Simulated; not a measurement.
SiO2 (Cristobalite):

```
CELL_PARAMETERS angstrom
4.98200 0.00000 0.00000
0.00000 4.98200 0.00000
0.00000 0.00000 6.96300
ATOMIC_POSITIONS crystal
Si 0.79897 0.20103 0.75000
Si 0.70103 0.70103 0.50000
Si 0.20103 0.79897 0.25000
Si 0.29897 0.29897 0.00000
O 0.10347 0.23989 0.82187
O 0.26011 0.60347 0.07187
O 0.89653 0.76011 0.32187
O 0.73989 0.39653 0.57187
O 0.60347 0.26011 0.92813
O 0.76011 0.89653 0.67813
O 0.39653 0.73989 0.42813
O 0.23989 0.10347 0.17813
```

```yaml
Program: an electronic-structure code
Task: relaxation of cell and atoms
Functional: PBE
Dispersion: D4
Potentials_or_basis: built-in PAW
Cutoff: "420 eV (not typed: the program's choice for these potentials)"
k_mesh: 6 × 6 × 4
Occupations: fermi-dirac, width 0.05 eV
Spin: no spin polarisation
```

At the start: volume 14.40 Å³/atom.

How do energy, volume and symmetry change on relaxing?

It ends after 11 steps and the volume is 13.77 Å³/atom (-4.4 %); space group P4_12_12 (No. 92, to 0.05 Å).

Step by step:
| step | energy change (eV) | largest force (eV/Å) | volume (Å³) |
| --- | --- | --- | --- |
| 1 | 0.0000 | 0.4140 | 172.82 |
| 2 | -0.0494 | 0.2768 | 174.60 |
| 3 | -0.0754 | 0.0812 | 176.30 |
| 4 | -0.0877 | 0.0620 | 174.97 |
| 5 | -0.1344 | 0.0239 | 167.46 |
| 6 | -0.1354 | 0.0008 | 167.22 |
| 7 | -0.1201 | 0.0009 | 167.22 |
| 8 | -0.1258 | 0.0016 | 165.83 |
| 9 | -0.1212 | 0.0016 | 165.83 |
| 10 | -0.1231 | 0.0004 | 165.30 |
| 11 | -0.1213 | 0.0004 | 165.30 |

Final structure:
```yaml
crystal:
  lattice:
    - [4.93303, 0.00000, 0.00000]
    - [0.00000, 4.93303, 0.00000]
    - [0.00000, 0.00000, 6.79271]
  atoms:
    - { symbol: Si, position: [0.81104, 0.18896, 0.75000] }
    - { symbol: Si, position: [0.68896, 0.68896, 0.50000] }
    - { symbol: Si, position: [0.18896, 0.81104, 0.25000] }
    - { symbol: Si, position: [0.31104, 0.31104, 0.00000] }
    - { symbol: O, position: [0.12701, 0.23431, 0.80922] }
    - { symbol: O, position: [0.26569, 0.62701, 0.05922] }
    - { symbol: O, position: [0.87299, 0.76569, 0.30922] }
    - { symbol: O, position: [0.73431, 0.37299, 0.55922] }
    - { symbol: O, position: [0.62701, 0.26569, 0.94078] }
    - { symbol: O, position: [0.76569, 0.87299, 0.69078] }
    - { symbol: O, position: [0.37299, 0.73431, 0.44078] }
    - { symbol: O, position: [0.23431, 0.12701, 0.19078] }
```

Caveat: the plane-wave basis is chosen anew once the cell has moved, so the energies of steps on either side of that aren't comparable; the pressure holds a Pulay correction of +0.6 GPa for the finite cutoff.

The PBE+D4 cell relaxation behind this (12 atoms in its input) took 79 s (wall time) on 4 threads of Arm Neoverse V1, with a peak memory of 0.58 GiB. Launch command: `dft run input.yaml --threads 4 --pin off --max-ram 11264MiB --backend cpu --events-out ev --progress --plain --runs-dir out`. The host was shared, and the program was a development build.
